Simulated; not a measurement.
## LaSe: convergence with ecutfock ratio

Input of the first run (ecutfock ratio 1); the others differ in this setting and in those tied to it:

Contents of input.yaml:

```yaml
crystal:
  lattice:
    - [0.0, 3.03, 3.03]
    - [3.03, 0.0, 3.03]
    - [3.03, 3.03, 0.0]
  atoms:
    - { symbol: La, position: [0.0, 0.0, 0.0] }
    - { symbol: Se, position: [0.5, 0.5, 0.5] }
hamiltonian:
  xc: pbe0
  pseudopotentials: { kind: nc, accuracy: standard }
kpoints:
  mp_grid: { grid: [4, 4, 4] }
scf:
  occupations: { method: fermi_dirac, width: 0.1 }
  exx: { ecutfock_ratio: 1 }
output:
  forces: true
  stress: true
  eigenvalues: true
```

Potentials or basis: PseudoDojo standard (PBE files).

Launch:

```bash
$ dft run input.yaml --threads 2 --pin off --max-ram 5632MiB --backend cpu --events-out ev --progress --plain --runs-dir out
```

Hardware: 2 threads of Arm Neoverse V1, with other jobs on the host.

```tsv
ecutfock ratio	energy less the tightest run, at zero smearing (meV/atom)	SCF cycles	CPU time (s)	peak memory (GiB)
1	0.00	21	270	3.8
2	0.00	21	310	4.1
3	0.00	21	310	4.1
4	0.00	21	330	4.1
```

Against the tightest run, the energy stays within 1 meV/atom from 1 on. The tightest run that finished is the yardstick and may itself not be fully converged.

Caveat, for the tightest run too: the k mesh is coarse (spacing up to 0.45 Å⁻¹), so the values aren't converged, least of all with exact exchange; the magnetic or orbital state may not be the lowest. Spin-orbit coupling is left out, which matters for the levels of La.
